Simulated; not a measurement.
**NiO2: the effect of functional**

Crystal: NiO2.

```
Ni O
1.0
     2.43770   -1.40705    0.00000
     2.43770    1.40705    0.00000
    -1.60732    0.00000    4.52531
Ni O
1 2
Direct
  0.00000 0.00000 0.00000
  0.26200 0.26200 0.76900
  0.73800 0.73800 0.23100
```

Alike in all runs:

| Item | Value |
| --- | --- |
| Program | unnamed code |
| Task | band structure |
| Potentials or basis | all-electron LAPW, scalar-relativistic |
| Cutoff | 417 eV (chosen from the basis error) |
| Basis error allowed | 0.002 eV/atom |
| k mesh | 11 × 11 × 6 |
| Occupations | fermi-dirac, width 0.05 eV |
| Spin | collinear spin, ferromagnetic start |
| Starting moments | [1.0, 0.0, 0.0] μB |

| functional | gap on the mesh (eV) | pressure (GPa) | largest force (eV/Å) |
| --- | --- | --- | --- |
| PBEsol | 0.68 | -17.4 | 2.12 |
| LDA | 0.61 | -23.8 | 2.43 |
| r2SCAN | ? | ? | ? |

Q: What does the run with functional r2SCAN give?

A: gap on the mesh 1.14 eV; pressure -18.4 GPa; largest force 2.22 eV/Å.

Caveats: forces of over 1 eV/Å show positions far from the minimum, so gaps and moduli don't describe the material at rest; the starting moments weren't kept.

A k mesh can miss the band edges.

Wall-clock times with 3 atoms in the input: LDA band structure, 48 s; PBEsol band structure, 49 s; r2SCAN band structure, 70 s. They ran on 4 threads of Arm Neoverse V1. The times give a sense of scale, and aren't a controlled comparison. The hosts were shared with other jobs. The program was a development build.
